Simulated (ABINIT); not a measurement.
ZrO2:

```xyz
3
Lattice="0.0000 2.5451 2.5451 2.5451 0.0000 2.5451 2.5451 2.5451 0.0000" Properties=species:S:1:pos:R:3 pbc="T T T"
Zr    0.0000    0.0000    0.0000
O     3.8176    3.8176    3.8176
O     1.2725    1.2725    1.2725
```

Measurements of this composition are mostly on another form, of space group No. 14.

Base run:

```yaml
Program: ABINIT 10.8.3 (patched build)
Functional: LDA
Potentials_or_basis: JTH PAW LDA v2.0
Cutoff: 626 eV
k_mesh: 9 × 9 × 9
Occupations: fermi-dirac, width 0.05 eV
Spin: no spin polarisation
```

Its results: band gap on the k mesh 3.29 eV, indirect (least direct gap 3.78 eV); pressure -10.1 GPa.

Task: The run is repeated on the same cell with these changes: functional from LDA to PBE; potentials or basis from JTH PAW LDA v2.0 to JTH PAW PBE v2.0. What comes out?

Result: Band gap on the k mesh 3.40 eV, indirect (least direct gap 3.89 eV); pressure 3.1 GPa.

A k mesh can miss the band edges.

Wall-clock times with 3 atoms in the input: LDA band structure, 48 s; PBE band structure, 51 s. They ran on one thread of Arm Neoverse V2. Launch command: `abinit run.abi > log 2>&1`. The times give a sense of scale, and aren't a controlled comparison. The hosts were shared with other jobs, which can slow a run.
